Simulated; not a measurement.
## As2Se: do energies and stresses tell the same story?

Level of theory: DFT PBE, scalar-relativistic, plane waves, PAW.

Cutoff 420 eV; k points 8×8×8 on the computed 6-atom cell (Γ-centred); Gaussian smearing, width 0.10 eV; no spin polarisation.

Relaxed cell: I4_1/amd, a = 7.080 Å, b = 7.080 Å, c = 5.279 Å, α = 90.00°, β = 90.00°, γ = 90.00°, 6 atoms in the primitive cell. Whether it is the stable form of this composition wasn't checked.

Energies at zero smearing and pressures from the stress tensor, at volumes with shape and atoms relaxed:
```
V (Å³/atom) E − E(first) (meV/atom) P (GPa)
     19.405                     0.00    10.83
     20.067                   -37.50     7.47
     20.728                   -62.39     4.62
     21.390                   -76.22     2.14
     22.051                   -80.48     0.00
     22.713                   -76.58    -1.83
     23.374                   -65.66    -3.40
     24.256                   -41.92    -5.15
```

**Question.** Check P = −dE/dV between neighbouring volumes, and get the bulk modulus from the pressures alone.

**Answer.** With 1 eV/Å³ = 160.2 GPa:
```
middle V (Å³/atom)  −ΔE/ΔV (GPa) mean P (GPa)
            19.736         9.083         9.148
            20.397         6.028         6.046
            21.059         3.348         3.382
            21.721         1.034         1.070
            22.382        -0.946        -0.916
            23.044        -2.644        -2.618
            23.815        -4.311        -4.274
```

The two differ by 0.07 GPa at most. The mean of two end pressures misses the average over a step by about ΔV² P″/12, up to 0.04 GPa here; with that taken off 0.03 GPa remains, from the smearing term (the stress is the derivative of the free energy), the finite cutoff, the mesh or the relaxation's tolerance. Around V = 22.051 Å³/atom, the two neighbours give B = −V ΔP/ΔV = 22.051 × 3.97 / 1.323 = 66.2 GPa, against B0 = 65.7 GPa from the Birch–Murnaghan fit of the energies.

Wall time of the runs with 6 atoms in the input, where recorded: PBE fixed-volume relaxation (4 runs), 1.8 to 2.3 min each on one thread of Intel Xeon at 2.7 GHz; PBE cell relaxation, 3.7 min on one thread of AMD EPYC 7571; PBE single point, 5.6 min on one thread of AMD EPYC 7571. Launch command: `dft run input.yaml --threads 1 --pin off --max-ram 2560MiB --backend cpu --events-out ev --progress --plain --runs-dir out`. This isn't a like-for-like benchmark. The hosts were shared with other jobs. The program was a development build.
